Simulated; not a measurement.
**HfSiSe: checking dH/dP = V**

These are results of DFT PBEsol, scalar-relativistic, plane waves, PAW, not measurements. Run with 420 eV cutoff, 10×10×4 k-mesh, Gaussian smearing of 0.10 eV, no spin polarisation.

Starting point, cell and atoms relaxed:

```
Hf Si Se
1.0
     3.57273    0.00000    0.00000
     0.00000    3.57273    0.00000
     0.00000    0.00000    8.27397
Hf Si Se
2 2 2
Cartesian
  0.0000 1.7864 2.1117
  1.7864 0.0000 6.1623
  0.0000 0.0000 0.0000
  1.7864 1.7864 0.0000
  0.0000 1.7864 5.1371
  1.7864 0.0000 3.1369
```

Cell and atoms were relaxed at each target pressure within the start's symmetry (P4/nmm), at zero temperature; other phases can be more stable under pressure. H = E + PV with P the target; E is the free energy at the smearing used, whose derivative the pressure is, per atom and counted from zero pressure. The mesh named is that at zero pressure; some other pressures ran on another.

Spin–orbit coupling is left out, which can shift energies with elements as heavy as these.

| P (GPa) | V (Å³/atom) | E − E0 (meV) | H − H0 (meV) |
| --- | --- | --- | --- |
| 0 | 17.602 | 0.0 | 0.0 |
| 1 | 17.459 | 0.5 | 109.4 |
| 4 | 17.074 | 6.4 | 432.7 |
| 12 | 16.237 | 47.3 | 1263.4 |
| 25 | 15.236 | 161.0 | 2538.5 |
| 50 | 13.896 | 467.6 | 4804.1 |
| 90 | 12.509 | 1061.2 | 8088.0 |

Task: Thermodynamics gives dH/dP = V along a relaxed path. Integrate V over P by the trapezoid rule and compare with the computed enthalpies.

Result: With 1 eV/Å³ = 160.22 GPa, each step adds the mean volume times ΔP / 160.22:
```csv
P (GPa),∫V dP (meV),H − H0 (meV),difference (meV)
1,109.4,109.4,0.0
4,432.7,432.7,0.1
12,1264.4,1263.4,0.9
25,2541.2,2538.5,2.8
50,4814.1,4804.1,9.9
90,8110.2,8088.0,22.2
```

V(P) curves upward, so the trapezoid rule runs high; integrating a smooth curve through the same points (P as a polynomial of degree 4 in ln V) puts that excess at about 23.6 meV at 90 GPa, against the 22.2 meV found.

Task: At 90 GPa, how much of the enthalpy change is stored energy and how much is the PV term?

Result: E rises by 1061 meV/atom and PV is 90 × 12.509 / 160.22 = 7027 meV/atom, so PV makes 87 % of ΔH. So between rival structures at high pressure a small difference in volume can outweigh the difference in energy: 1 % of this volume is worth 70.3 meV/atom at this pressure.

Task: What bulk modulus do the lowest pressures give, and how is the compression shared among the axes?

Result: From the pressures that the runs reached, -1.01 GPa (17.758 Å³) and 1.01 GPa (17.459 Å³), B = −ΔP/Δln V = 2.02 / 0.0170 = 119 GPa, a mean over that range. The linear compressibilities −Δln(length)/ΔP are 2.11 along a, 2.11 along b, 4.21 along c (in TPa⁻¹). With fixed angles they add up to 1/B: 8.43 against 8.43. Softest: c, at 50 % of the volume change per axis.

Time and hardware: 8 of the runs behind this (inputs of 6 atoms) needed 1.9 to 3.6 min of wall time each (median 2.2 min), on 1 to 2 threads of Arm Neoverse V1. Among them: PBEsol cell relaxation, 1.9 min on 2 threads. Launch command of the longest: `dft run input.yaml --threads 1 --pin off --max-ram 2560MiB --backend cpu --events-out ev --progress --plain --runs-dir out`. The hosts were shared, and the program was a development build.
